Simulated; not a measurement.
CdTe: the change of pressure with volume scale

Periodic Kohn-Sham DFT of a crystal at fixed atoms, scaled to volume_scale times the given cell; pressure positive in compression, energy less spherical unpolarised free atoms, largest_vzz the field gradient of largest size among the nuclei. The results are calculated, by an electronic-structure code.

The cell before it is scaled or strained (space group Cmcm, No. 63):
```
CELL_PARAMETERS angstrom
3.06530 -3.09460 0.00000
3.06530 3.09460 0.00000
0.00000 0.00000 6.09070
ATOMIC_POSITIONS crystal
Cd 0.27703 0.72297 0.75000
Cd 0.72297 0.27703 0.25000
Te 0.76614 0.23386 0.75000
Te 0.23386 0.76614 0.25000
```

Settings of every row: method all-electron PAW; functional PBEsol; relativity scalar; k mesh 9x9x6; filling fermi-dirac; smearing width 0.05 eV; nucleus gaussian.

Atom start moment: 0 on all atoms.

Limits: field gradient without spin-orbit coupling on heavy atoms; no gap: field gradients move with the k mesh; no spin-orbit coupling on heavy atoms; the cell comes from a prototype or a list of computed structures and needn't be the stable phase.

```
row  volume scale  V (Å³/atom)  pressure (GPa)  largest V_zz (1e21 V/m^2)
  1          0.94       27.155          -0.326                      0.916
  2          0.96       27.732          -1.413                      0.876
  3          0.98        28.31           -2.37                     -0.867
  4          0.99       28.599               ?                          ?
  5             1       28.888          -3.212                     -0.894
  6          1.01       29.177          -3.593                     -0.907
  7          1.02       29.466           -3.95                      -0.92
  8          1.04       30.043          -4.596                     -0.946
  9          1.06       30.621          -5.158                     -0.973
```

Question: what pressure should row 4 give?

Worked fit of pressure. Take u = (V_r/V)^(2/3) − 1 with V_r = 29.032 Å³ an atom, which is twice the finite (Eulerian) strain; such expansions in the strain, on which the Birch-Murnaghan equation of state is built, carry the rest volume and the bulk modulus. The shown rows have u = 0.04557, 0.03101, 0.01693, 0.00332, -0.00332, -0.00984, -0.02256, -0.0349. Least squares give pressure = −3.4051 + 57.47 × u + 213.45 × u² + 177 × u³ GPa; a parabola predicts inner rows, each left out in turn, worse (root mean square 0.003 against 0.00083 GPa). The rows lie off it by 0.000, -0.001, 0.000, 0.000, 0.001, 0.000, -0.001, 0.000. The withheld row has u = 0.01007, so the fit gives −3.4051 + 57.47 × (0.01007) + 213.45 × (0.01007)² + 177 × (0.01007)³ = -2.805 GPa.

The calculation gave -2.804 GPa. The fit lies 0.001 GPa (0.021 % of the column's range) below it, one unit of the last digit.

The other values of row 4: largest V_zz -0.881 1e21 V/m^2.

Time and hardware: 9 timed runs behind this (inputs of 4 atoms) needed 14 to 27 s of wall time each (median 21 s), on one thread of Arm Neoverse V1 or Intel Xeon 6975P-C (Granite Rapids). Launch command: `dft run input.yaml --threads 1 --pin off --max-ram 6144MiB --backend cpu --events-out ev --progress --plain --runs-dir out`. The hosts were shared, so the times are rough. The program was a development build.
